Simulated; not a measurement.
Sensitivity of the gradients in Na₂MoO₄ to the input

Cell: a computed structure from the Materials Project (it need not be an observed phase).

Space group Fd-3m:1 (No. 227); a = 9.0313 Å.

```
site  Wyckoff  site symmetry       x       y       z
  Na      16d           .-3m  0.1250  0.1250  0.6250
  Mo       8a           -43m  0.5000  0.5000  0.0000
   O      32e            .3m  0.8633  0.8633  0.3633
```

One atom of each set is listed; the run and its k-mesh use a cell of 14 atoms with edges of 6.39, 6.39, 6.39 Å.

Reference run. Method: Kohn–Sham DFT, PBE, plane waves and PAW, scalar-relativistic, 420 eV cutoff, Γ-centred 5×5×5 k-points, Fermi–Dirac smearing 0.02 eV.

Q: The input is changed as follows: `basis.ecutrho_ratio`: not typed → 1; `scf.max_iter`: not typed → 80. What happens to V_zz (10²¹ V/m²) and η?

A: 

```csv
site,V_zz reference,η reference,V_zz changed,η changed
Na,1.00,0.00,1.13,0.00
O,2.31,0.00,2.46,0.00
```

The largest change of V_zz is on O, from 2.31 to 2.46. In per cent, |V_zz| changes by +13 on Na, +6 on O (all sites that start above 0.5). Sites without a gradient aren't listed. SCF iterations: 6 and 10. New warnings: cutoff below recommended. The changed input holds a density cutoff far too low, so its numbers aren't properties of the crystal.

On the reference run: At this cell the principal stresses reach 5 GPa in size with PBE, which can matter for small gradients. The largest force is 0.3 eV/Å, so the atoms aren't at the calculated equilibrium and relaxing them would move these values. Without spin–orbit coupling (the program notes it for Mo) the gradients can shift by some per cent, and by up to a factor of two, as the program warns.

Of two timed runs behind this (inputs of 14 atoms), the shorter needed 5.8 s of wall time and the longer 8.9 s, on one thread of Intel Xeon 6975P-C (Granite Rapids). Launch command: `dft run input.yaml --threads 1 --pin off --max-ram 2560MiB --backend cpu --events-out ev --progress --plain --runs-dir out`. The hosts were shared with other jobs. The program was a development build.
